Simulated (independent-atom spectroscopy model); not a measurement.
**Electron backscattering and penetration of KNdTe₂**

Material: KNdTe₂, density 4.925 g/cm³ (from a cell in the Crystallography Open Database). Simulated by single-scattering Monte Carlo in a thick homogeneous target (6000 tracks per energy, so values carry statistical noise): Dirac partial-wave elastic cross sections of free atoms and continuous slowing down by the Joy-Luo formula, without straggling or secondary electrons. Tracks are followed down to 3 % of the beam energy or 100 eV, whichever is larger.

Beam tilt 70° from the normal.

```
beam (keV)  backscatter coefficient  mean exit energy / beam energy  depth holding 99 % of tracks (nm)  median deposition depth (nm)  radius holding 90 % of exits (nm)
         2                     0.61                            0.78                                 55                            11                                 33
         5                     0.63                            0.81                                200                            45                                120
        10                     0.65                            0.83                                580                           140                                330
```

Run: 0.49 s of CPU time on 1 thread of Intel(R) Xeon(R) Processor @ 2.60GHz (shared host), peak memory 0.87 GiB.
